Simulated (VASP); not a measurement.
## Mo2N: band structure with PBEsol

Mo2N:

```
Mo N
1.0
     1.44078    0.83184    5.00210
    -1.44078    0.83184    5.00210
     0.00000   -1.66367    5.00210
Mo N
2 1
Direct
  0.75711 0.75711 0.75711
  0.24289 0.24289 0.24289
  0.00000 0.00000 0.00000
```

The cell comes from a database or a generator and needn't be the stable form of this composition.

```json
{
  "Program": "VASP 6.6.1",
  "Task": "band structure",
  "Functional": "PBEsol",
  "Potentials or basis": "VASP PAW PBE potentials, release 64 (Mo_sv, N)",
  "Cutoff": "520 eV",
  "k mesh": "8 × 8 × 8",
  "Occupations": "fermi-dirac, width 0.05 eV",
  "Spin": "no spin polarisation",
  "Further INCAR settings": "ALGO = Normal; EDIFF = 1e-06"
}
```

```
Pressure                : -6.5 GPa
Largest force           : 0.232 eV/Å
Band gap along the path : none (metal or under the smearing width)
```

Forces in eV/Å, atoms in the order of the input:
```
Mo   0.000  0.000 -0.232
Mo   0.000  0.000  0.232
N    0.000  0.000  0.000
```

Stress tensor (GPa, compression positive):
```
-5.28  0.00  0.00
 0.00 -5.28  0.00
 0.00  0.00 -8.85
```

Levels at the corners of the path, in eV from the Fermi level:
```
point  band 13  band 14  band 15  band 16  band 17  band 18  band 19  band 20
    Γ    -4.05    -1.77    -1.45    -1.45    -0.42     0.49     0.49     0.97
    L    -4.21    -3.00    -1.26    -1.04    -0.40     2.72     2.94     3.01
    L    -4.21    -3.00    -1.26    -1.04    -0.40     2.72     2.94     3.01
   B1    -3.07    -2.66    -2.13    -0.44     0.45     2.15     2.15     2.65
    B    -3.07    -2.66    -2.13    -0.44     0.45     2.15     2.15     2.65
    Z    -4.12    -1.99    -1.45    -1.45    -0.36    -0.36     0.33     1.16
    Z    -4.12    -1.99    -1.45    -1.45    -0.36    -0.36     0.33     1.16
    Γ    -4.05    -1.77    -1.45    -1.45    -0.42     0.49     0.49     0.97
    Γ    -4.05    -1.77    -1.45    -1.45    -0.42     0.49     0.49     0.97
    X    -3.17    -2.51    -2.22    -0.50     0.47     2.11     2.14     2.75
    Q    -3.17    -2.51    -2.22    -0.50     0.47     2.11     2.14     2.75
    F    -4.87    -2.73    -0.88     0.20     1.62     2.12     2.95     3.30
    F    -4.87    -2.73    -0.88     0.20     1.62     2.12     2.95     3.30
   P1    -4.72    -2.64    -1.21    -0.10     0.85     2.53     3.07     3.12
   P1    -4.72    -2.64    -1.21    -0.10     0.85     2.53     3.07     3.12
    Z    -4.12    -1.99    -1.45    -1.45    -0.36    -0.36     0.33     1.16
    L    -4.21    -3.00    -1.26    -1.04    -0.40     2.72     2.94     3.01
    P    -4.72    -2.64    -1.21    -0.10     0.85     2.53     3.07     3.12
```

It took 2.7 min on 1 thread of Intel(R) Xeon(R) 6975P-C (Granite Rapids) (shared host), peak memory 0.25 GiB.

Caveat: the PAW data sets were made with another functional, which shifts forces and pressure a little.
